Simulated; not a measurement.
# ZrSe2 (P-3m1): a series of runs, part 2 of 2

The steps go on from the part before.

### Step 4. Band structure, revPBE

input.yaml reads:

```yaml
crystal:
  lattice:
    - [3.798, 0.0, 0.0]
    - [-1.899, 3.2891644836, 0.0]
    - [0.0, 0.0, 6.192]
  atoms:
    - { symbol: Zr, position: [0.0, 0.0, 0.0] }
    - { symbol: Se, position: [0.6666666667, 0.3333333333, 0.75] }
    - { symbol: Se, position: [0.3333333333, 0.6666666667, 0.25] }
hamiltonian:
  xc: revpbe
  pseudopotentials: { kind: paw }
kpoints:
  mp_grid: { grid: [8, 8, 5] }
  band_path:
    path:
      - [[0.0, 0.0, 0.0], [0.5, 0.0, 0.0], [0.3333333333, 0.3333333333, 0.0], [0.0, 0.0, 0.0], [0.0, 0.0, 0.5], [0.5, 0.0, 0.5], [0.3333333333, 0.3333333333, 0.5], [0.0, 0.0, 0.5]]
      - [[0.5, 0.0, 0.5], [0.5, 0.0, 0.0]]
      - [[0.3333333333, 0.3333333333, 0.0], [0.3333333333, 0.3333333333, 0.5]]
    npoints: 14
scf:
  occupations: { method: fermi_dirac, width: 0.05 }
  n_extra_bands: 7
output:
  forces: true
  stress: true
  eigenvalues: true
  fatbands: true
```

Potentials or basis: built-in PAW.

Command:

```console
> dft run input.yaml --threads 2 --pin off --max-ram 5632MiB --backend cpu --events-out ev --progress --plain --runs-dir out
```

The program printed:

```text
Warning: RAYON_NUM_THREADS=2 ignored (pool sized by the plan → 2); use --threads N
scf.n_extra_bands = 7 over 22 filled bands (N_el = 44.0): the run solves 29 bands
Engine: dft, x86_64-unknown-linux-gnu
Pseudopotentials: kind: paw
Pseudopotential: Zr, paw, valence charge 12, recommended cutoff 420 eV (normal), Zr.paw
Pseudopotential: Se, paw, valence charge 16, recommended cutoff 420 eV (normal), Se.paw
Functional definition: revPBE
  parameter kappa = 1.245
  parameter beta = 0.06672455060314922
  exchange = pbe_x(kappa = kappa, mu = beta*pi^2/3)
  correlation = pbe_c(beta = beta)
Crystal: 3 atoms, lattice volume = 77.352 Å³
Basis set: ecut = 420 eV, 1521 PW (Γ), exchange–correlation on 54×54×90 points (8 copies of the dense FFT grid, shifted against one another)
Bands: 29, of which v1, the nominal top of the filled ones, is band 22 counted from 1 (21 counted from 0)
Symmetry: 12 space group operations
Space group: P-3m1 (ITA 164), of the structure as read, at distance tolerance 4.3e-5 Å
k-points: 40 of 320
Non-local potential: Zr, projectors of the file, l = 0: 3, l = 1: 2, l = 2: 2, l = 3: 2
Non-local potential: Se, projectors of the file, l = 0: 2, l = 1: 2, l = 2: 3, l = 3: 1
PAW form: soft (Blöchl's): semilocal exchange-correlation on the pseudo side does not see the compensation charge
PAW frozen core: Zr, regenerated for the run's functional, and the local potential with it (the file was generated under x = pbe(κ = 0.804, μ = 0.2195149727645171), c = pbe(β = 0.06672455060314922))
PAW frozen core: Se, regenerated for the run's functional, and the local potential with it (the file was generated under x = pbe(κ = 0.804, μ = 0.2195149727645171), c = pbe(β = 0.06672455060314922))
PAW one-centre angular grid: Zr, 590 points (default); XC on 64 Gauss nodes
PAW one-centre angular grid: Se, 590 points (default); XC on 64 Gauss nodes
Initial density: superposition of atomic densities (neutral atoms: chi_scale 0, normalization atom), corrected by the library's trained network
Initial wavefunctions: pseudopotential atomic-orbital guess
Functional: x = revpbe(κ = 1.245, μ = 0.2195149727645171), c = pbe(β = 0.06672455060314922)
SCF iter   1: F=—  HF=-15139.485058 eV  |F-HF|=—  |Δ(HF+E_count)|=         —  Δρ=1.62e-3  dr2=1.62e-3  ethr=1.77e-3  ⟨swp⟩=5.8  Hψ=4867  notcnv=0  defer=13
preconditioner: auto → Resta (q_TF=auto, 2.483 Å⁻¹)  ε∞=4.5  [insulator: Δε(μ)=0.452 eV  Ē_g=9.053 eV  σ=0.050 eV  W_gap=0.98  n_scr=22 (ndim 8)  ℏωp=16.9 eV  f_vac=0.068  D(μ)=0.02/eV (n_scr^D=0)  ε∞_Penn≈4.5]
SCF iter   2: F=—  HF=-15139.485216 eV  |F-HF|=—  |Δ(HF+E_count)|=   1.58e-4  Δρ=9.90e-4  dr2=6.00e-4  ethr=3.69e-6  ⟨swp⟩=2.0  Hψ=2332  notcnv=0  defer=24
SCF iter   3: F=—  HF=-15139.485555 eV  |F-HF|=—  |Δ(HF+E_count)|=   3.39e-4  Δρ=3.79e-4  dr2=1.55e-4  ethr=1.36e-6  ⟨swp⟩=3.0  Hψ=1940  notcnv=0  defer=24
SCF iter   4: F=—  HF=-15139.485596 eV  |F-HF|=—  |Δ(HF+E_count)|=   4.07e-5  Δρ=1.05e-4  dr2=1.15e-5  ethr=3.52e-7  ⟨swp⟩=2.0  Hψ=1415  notcnv=0  defer=24
SCF iter   5: F=—  HF=-15139.485601 eV  |F-HF|=—  |Δ(HF+E_count)|=   5.11e-6  Δρ=4.25e-5  dr2=1.92e-6  ethr=2.61e-8  ⟨swp⟩=2.0  Hψ=1930  notcnv=0  defer=24
SCF iter   6: F=—  HF=-15139.485605 eV  |F-HF|=—  |Δ(HF+E_count)|=   4.46e-6  Δρ=1.53e-5  dr2=4.44e-7  ethr=4.36e-9  ⟨swp⟩=2.0  Hψ=1416  notcnv=0  defer=24
SCF iter   7: F=-15139.485606 eV  HF=-15139.485606 eV  |F-HF|=5.56e-8  |Δ(HF+E_count)|=   8.31e-7  Δρ=4.47e-6  dr2=2.15e-8  ethr=2.27e-10  ⟨swp⟩=6.6  Hψ=5226  notcnv=0
SCF 1 converged in 7 iterations: F = -15139.485606 eV  dr2 = 2.15e-8
NSCF: frozen V_eff on 129 k-points
SCF converged after 7 iterations
Free energy (F): -15139.485606 eV
Harris-Foulkes:  -15139.485606 eV  (|F-HF|=5.56e-8)
Internal energy: -15139.485320 eV  (E = F + TS)
E sigma→0 (E₀):  -15139.485463 eV
Entropy (-TS):   -0.000287 eV (-0.096 meV/atom)
Fermi energy:    8.976702 eV
--- Per-component energies (eV) ---
  E_band       = -893.989910
  E_kinetic    = 570.699469
  E_local      = -5897.523268  (includes V_loc(G=0)·N_el)
  E_nonlocal   = -1117.280520
  E_hartree    = 2787.764806
  E_xc         = -371.926545
  E_vxc        = -388.873906  (∫ρ·V_xc dr)
  E_paw        = -6787.465934  (= ΣΔE_a)
  E_vpaw       = 363.463088  (= ΣTr[D̂ρ^β])
  E_aug_tail   = -0.001161  (compensation charges beyond the density's cutoff)
  E_ewald      = -4323.301427
  E_core_change = -0.450740  (= ΣΔE_core)
  E_smearing   = -0.000287  (= −TS)
  E_closure    = -0.000000  (closes the sum)
  Σ components = -15139.485606   (vs F -15139.485606, Δ=0.00e0)
--- Forces (eV/Å), atoms counted from 1 ---
  atom   1  Zr    -0.00000000     0.00000000     0.00000000
  atom   2  Se    -0.00000000    -0.00000000    -0.33245110
  atom   3  Se     0.00000000     0.00000000     0.33245110
  max |Σ_I F_I| component: 1.05e-30 eV/Å
--- Stress (GPa, compression-positive) ---
        2.805027       0.000000      -0.000000
        0.000000       2.805027      -0.000000
        0.000000      -0.000000       4.593010
  P = ⅓ Tr σ = 3.4010 GPa (34.010 kbar)
--- Band table (eV; the first three rows and the last of 40) ---
  k-point 0: bands = ["-40.7143", "-38.0782", "-38.0782", "-38.0781", "-38.0781", "-38.0722", "-38.0720", "-38.0708", "-38.0708", "-38.0706", "-38.0706", "-18.7655", "-18.6522", "-18.6522", "-4.4110", "-3.1591", "4.1292", "6.0475", "6.0475", "8.7148", "8.7148", "8.7692", "9.8523", "9.8523", "10.3928", "13.1134", "13.1134", "13.6712", "13.8959"]
  k-point 1: bands = ["-40.7143", "-38.0783", "-38.0783", "-38.0781", "-38.0781", "-38.0722", "-38.0721", "-38.0708", "-38.0708", "-38.0706", "-38.0706", "-18.7656", "-18.6522", "-18.6522", "-4.3404", "-3.2684", "4.4050", "6.0631", "6.0631", "8.0710", "8.6573", "8.6573", "9.8434", "9.8434", "10.6110", "13.2417", "13.2417", "14.0090", "14.2602"]
  k-point 2: bands = ["-40.7143", "-38.0784", "-38.0784", "-38.0780", "-38.0780", "-38.0722", "-38.0721", "-38.0708", "-38.0708", "-38.0706", "-38.0706", "-18.7658", "-18.6522", "-18.6522", "-4.1866", "-3.4827", "5.0439", "6.0892", "6.0892", "6.9970", "8.5669", "8.5669", "9.8284", "9.8284", "10.7559", "13.4602", "13.4602", "14.2739", "15.3574"]
  k-point 39: bands = ["-40.7036", "-38.0783", "-38.0782", "-38.0781", "-38.0750", "-38.0718", "-38.0718", "-38.0705", "-38.0705", "-38.0704", "-38.0703", "-18.8005", "-18.7499", "-18.7166", "-3.3098", "-3.1602", "4.7723", "5.1162", "5.7815", "6.3633", "6.6692", "7.0306", "10.3251", "11.1070", "11.2135", "13.1628", "13.9606", "15.6892", "16.5038"]
```

bands.tsv:

```text
# k_distance	band_0	band_1	band_2	band_3	band_4	band_5	band_6	band_7	band_8	band_9	band_10	band_11	band_12	band_13	band_14	band_15	band_16	band_17	band_18	band_19	band_20	band_21	band_22	band_23	band_24	band_25	band_26	band_27	band_28
# fermi_ev = 8.976702
[... 147 lines left out ...]
6.704798	-49.680126	-47.054987	-47.054873	-47.054873	-47.051626	-47.048473	-47.048473	-47.047157	-47.047119	-47.047119	-47.047070	-27.754244	-27.754244	-27.692509	-12.200343	-12.200343	-3.898551	-3.898551	-3.548653	-2.529442	-2.211602	-2.211602	1.586051	2.042204	2.042204	4.662782	4.662782	7.424031	7.424031
6.741038	-49.680126	-47.054991	-47.054873	-47.054873	-47.051623	-47.048473	-47.048473	-47.047155	-47.047119	-47.047119	-47.047072	-27.754245	-27.754245	-27.692514	-12.200368	-12.200368	-3.900310	-3.900310	-3.541529	-2.539167	-2.208062	-2.208062	1.586745	2.038161	2.038161	4.673975	4.673975	7.405971	7.405971
```

Wall time 7.7 s (2 threads of Intel Xeon at 2.70GHz, shared host); peak memory 0.44 GiB.

What came out:

| Property | Result |
| --- | --- |
| Free energy | -15139.4856 eV |
| Pressure | 3.4 GPa |
| Largest force | 0.332 eV/Å |
| Band gap on the k mesh | 0.44 eV, indirect (least direct gap 1.08 eV) |
| Band gap along the path | 0.41 eV, indirect (least direct gap 1.08 eV) |

Forces in eV/Å, atoms in the order of the input:
```
Zr   0.000  0.000  0.000
Se   0.000  0.000 -0.332
Se   0.000  0.000  0.332
```

Levels at the corners of the path, in eV from the valence-band top:
```
point  band 20  band 21  band 22  band 23  band 24  band 25
    Γ    -0.06    -0.06     0.00     1.08     1.08     1.62
    M    -2.50    -2.12    -1.36     0.60     2.54     2.88
    K    -2.31    -2.31    -1.74     1.73     2.62     2.62
    Γ    -0.06    -0.06     0.00     1.08     1.08     1.62
    A    -2.01    -0.22    -0.22     1.05     1.05     2.00
    L    -2.51    -1.06    -0.98     0.41     2.54     2.87
    H    -2.34    -2.00    -2.00     1.79     2.24     2.24
    A    -2.01    -0.22    -0.22     1.05     1.05     2.00
    L    -2.51    -1.06    -0.98     0.41     2.54     2.87
    M    -2.50    -2.12    -1.36     0.60     2.54     2.88
    K    -2.31    -2.31    -1.74     1.73     2.62     2.62
    H    -2.34    -2.00    -2.00     1.79     2.24     2.24
```

Caveat: this functional lacks dispersion, which binds the layers, so the pressure and a relaxed spacing across them are unreliable; the PAW data sets come from PBE, with cores solved anew for the run's functional, which leaves a small shift of forces and pressure.

### Step 5. Band structure, BLYP

input.yaml, as its differences from that of step 4:

```diff
@@ -10,3 +10,3 @@
 hamiltonian:
-  xc: revpbe
+  xc: blyp
   pseudopotentials: { kind: paw }
@@ -27,2 +27,2 @@
   eigenvalues: true
-  fatbands: true
+  fatbands: false
```

Command:

```console
> dft run input.yaml --threads 2 --pin off --max-ram 5632MiB --backend cpu --events-out ev --progress --plain --runs-dir out
```

Run time: 4.9 s. Hardware: 2 threads of Intel Xeon at 2.70GHz, shared host; peak memory 0.44 GiB.

It converged, with:

```yaml
Free_energy: -15161.0084 eV
Pressure: 5.6 GPa
Largest_force: 0.461 eV/Å
Band_gap_on_the_k_mesh: 0.46 eV, indirect (least direct gap 1.06 eV)
Band_gap_along_the_path: 0.43 eV, indirect (least direct gap 1.06 eV)
```

Forces in eV/Å, atoms in the order of the input:
```
Zr   0.000  0.000  0.000
Se   0.000  0.000 -0.461
Se   0.000  0.000  0.461
```

Stress tensor (GPa, compression positive):
```
5.55 0.00 0.00
0.00 5.55 0.00
0.00 0.00 5.84
```

Levels at the corners of the path, in eV from the valence-band top:
```csv
point,band 18,band 19,band 20,band 21,band 22,band 23,band 24,band 25,band 26,band 27
Γ,-2.71,-2.71,-0.06,-0.06,0.00,1.06,1.06,1.59,4.30,4.30
M,-2.84,-2.62,-2.49,-2.08,-1.33,0.62,2.46,2.81,4.84,5.00
K,-3.47,-3.47,-2.26,-2.26,-1.69,1.71,2.57,2.57,4.05,4.05
Γ,-2.71,-2.71,-0.06,-0.06,0.00,1.06,1.06,1.59,4.30,4.30
A,-2.66,-2.66,-2.03,-0.22,-0.22,1.03,1.03,1.98,4.68,4.68
L,-3.49,-2.66,-2.50,-1.02,-0.95,0.43,2.46,2.80,4.44,5.25
H,-3.61,-3.28,-2.29,-1.99,-1.99,1.76,2.20,2.20,4.83,4.83
A,-2.66,-2.66,-2.03,-0.22,-0.22,1.03,1.03,1.98,4.68,4.68
L,-3.49,-2.66,-2.50,-1.02,-0.95,0.43,2.46,2.80,4.44,5.25
M,-2.84,-2.62,-2.49,-2.08,-1.33,0.62,2.46,2.81,4.84,5.00
K,-3.47,-3.47,-2.26,-2.26,-1.69,1.71,2.57,2.57,4.05,4.05
H,-3.61,-3.28,-2.29,-1.99,-1.99,1.76,2.20,2.20,4.83,4.83
```

Caveat: this functional lacks dispersion, which binds the layers, so the pressure and a relaxed spacing across them are unreliable; the PAW data sets come from PBE, with cores solved anew for the run's functional, which leaves a small shift of forces and pressure.

### Step 6. Summary

| task | level | k mesh | cutoff (eV) | smearing | atoms under strain | points for each segment of the path | gap on the mesh (eV) | pressure (GPa) | largest force (eV/Å) |
| --- | --- | --- | --- | --- | --- | --- | --- | --- | --- |
| elastic constants | PBE | 6 × 6 × 4 | 420 | fixed | relaxed | - | 0.30 | 0.8 | - |
| band structure | r2SCAN+rVV10 | 8 × 8 × 5 | 500 | gaussian 0.1 eV | - | 14 | 0.70 | 0.5 | 0.18 |
| band structure | revPBE | 8 × 8 × 5 | 420 | fermi-dirac 0.05 eV | - | 14 | 0.44 | 3.4 | 0.33 |
| band structure | BLYP | 8 × 8 × 5 | 420 | fermi-dirac 0.05 eV | - | 14 | 0.46 | 5.6 | 0.46 |

Alike in all rows: potentials or basis built-in PAW; no spin polarisation; cell as given.

On the cell as given the gap runs from 0.30 eV (PBE) to 0.66 eV (r2SCAN+rVV10); the meshes differ, which moves gaps too. The pressure there spans 0.5 GPa (r2SCAN+rVV10) to 5.6 GPa (BLYP); a positive pressure means that this level wants a larger cell, a negative one a smaller.

Caveats: this functional lacks dispersion, which binds the layers, so the pressure and a relaxed spacing across them are unreliable (some runs); the PAW data sets come from PBE, with cores solved anew for the run's functional, which leaves a small shift of forces and pressure (some runs).

Total energies depend on the potentials used, so only differences within one code and one set of settings carry meaning.

### Step 7. Against experiment

Step 2. Measured gap of ZrSe2: 1.2 eV (indirect; quoted in “Stress-Tuned Optical Transitions in Layered 1T-MX2 (M= Hf, Zr, Sn; X= S, Se) Crystals”, 2022, arxiv:2210.12074). This calculation gives 0.30 eV (-0.90 eV). Spin-orbit coupling on Se, Zr is left out. The value is that of PBE on a finite k mesh, which can miss the band edges, without temperature or zero-point motion. Semilocal functionals fall short of measured gaps as a rule.

Step 3. Measured gap of ZrSe2: 1.2 eV (indirect; quoted in “Stress-Tuned Optical Transitions in Layered 1T-MX2 (M= Hf, Zr, Sn; X= S, Se) Crystals”, 2022, arxiv:2210.12074). This calculation gives 0.66 eV (-0.54 eV). Spin-orbit coupling on Se, Zr is left out. The value is that of r2SCAN+rVV10, without temperature or zero-point motion.

Step 4. Measured gap of ZrSe2: 1.2 eV (indirect; quoted in “Stress-Tuned Optical Transitions in Layered 1T-MX2 (M= Hf, Zr, Sn; X= S, Se) Crystals”, 2022, arxiv:2210.12074). This calculation gives 0.41 eV (-0.79 eV). Spin-orbit coupling on Se, Zr is left out. The value is that of revPBE, without temperature or zero-point motion. Semilocal functionals fall short of measured gaps as a rule.

Step 5. Measured gap of ZrSe2: 1.2 eV (indirect; quoted in “Stress-Tuned Optical Transitions in Layered 1T-MX2 (M= Hf, Zr, Sn; X= S, Se) Crystals”, 2022, arxiv:2210.12074). This calculation gives 0.43 eV (-0.77 eV). Spin-orbit coupling on Se, Zr is left out. The value is that of BLYP, without temperature or zero-point motion. Semilocal functionals fall short of measured gaps as a rule.
